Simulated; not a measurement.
# A series in volume scale on ScAs

Periodic Kohn-Sham DFT of a crystal at fixed atoms, scaled to volume_scale times the given cell; pressure positive in compression, energy less spherical unpolarised free atoms, largest_vzz the field gradient of largest size among the nuclei. The results are calculated, by an electronic-structure code.

The cell before it is scaled or strained (space group Fm-3m, No. 225):
```
cell vectors (Å)
   0.0000     2.7435     2.7435
   2.7435     0.0000     2.7435
   2.7435     2.7435     0.0000
atoms (fractions of the cell vectors)
Sc  0.00000  0.00000  0.00000
As  0.50000  0.50000  0.50000
```

Settings of every row: method all-electron LAPW; functional PBE; relativity scalar; k mesh 10x10x10; filling fermi-dirac; smearing width 0.03 eV; basis error target 0.5 meV/atom; nucleus gaussian.

Atom start moment: 0 on all atoms.

| row | volume scale | V (Å³/atom) | energy less free atoms (eV/atom) | pressure (GPa) |
| --- | --- | --- | --- | --- |
| 1 | 0.9405 | 19.421 | -5.9747 | 5.678 |
| 2 | 0.97 | 20.03 | -5.9902 | 2.566 |
| 3 | 1 | 20.65 | -5.9947 | -0.163 |
| 4 | 1.03 | 21.269 | ? | ? |
| 5 | 1.06 | 21.889 | -5.9757 | -4.543 |

Question: what energy less free atoms and pressure should row 4 give?

Worked fit of energy less free atoms. Take u = (V_r/V)^(2/3) − 1 with V_r = 20.34 Å³ an atom, which is twice the finite (Eulerian) strain; such expansions in the strain, on which the Birch-Murnaghan equation of state is built, carry the rest volume and the bulk modulus. The shown rows have u = 0.0313, 0.01029, -0.01003, -0.04775. Least squares give energy less free atoms = −5.99377 + 0.2182 × u + 12.493 × u² eV/atom; a straight line predicts inner rows, each left out in turn, worse (root mean square 0.012 against 8.8e-07 eV/atom). All shown rows lie on it to the printed digit. Its lowest point lies at u = -0.0087, or V = 20.61 Å³ an atom, and the curvature there gives the bulk modulus at fixed shape and fractions, B = (4/9)(1 + u)² E″(u)/V = 84.8 GPa. The withheld row has u = -0.02934, so the fit gives −5.99377 + 0.2182 × (-0.02934) + 12.493 × (-0.02934)² = -5.9894 eV/atom.

The calculation gave -5.9894 eV/atom. The fit meets it to the printed digit.

Worked fit of pressure. Take u = (V_r/V)^(2/3) − 1 with V_r = 20.34 Å³ an atom, which is twice the finite (Eulerian) strain; such expansions in the strain, on which the Birch-Murnaghan equation of state is built, carry the rest volume and the bulk modulus. The shown rows have u = 0.0313, 0.01029, -0.01003, -0.04775. Least squares give pressure = 1.1513 + 134.547 × u + 320.52 × u² GPa; a straight line predicts inner rows, each left out in turn, worse (root mean square 0.31 against 0.0076 GPa). The rows lie off it by 0.001, -0.004, 0.003, 0.000. The pressure vanishes at u = -0.0087, or V = 20.61 Å³ an atom, and there the bulk modulus at fixed shape and fractions is B = −V dP/dV = (2/3)(1 + u) dP/du = 85.2 GPa. The withheld row has u = -0.02934, so the fit gives 1.1513 + 134.547 × (-0.02934) + 320.52 × (-0.02934)² = -2.520 GPa.

The calculation gave -2.516 GPa. The fit lies 0.004 GPa (0.039 % of the column's range) below it; its largest miss of a shown row is 0.004 GPa.

Time and hardware: 5 timed runs behind this (inputs of 2 atoms) took 9.9 to 23 s of wall time each (median 11 s), on one thread (processor not recorded). Launch command: `dft run input.yaml --threads 1 --pin off --max-ram 2048MiB --backend cpu --events-out ev --progress --plain --runs-dir out`. The program was a development build.
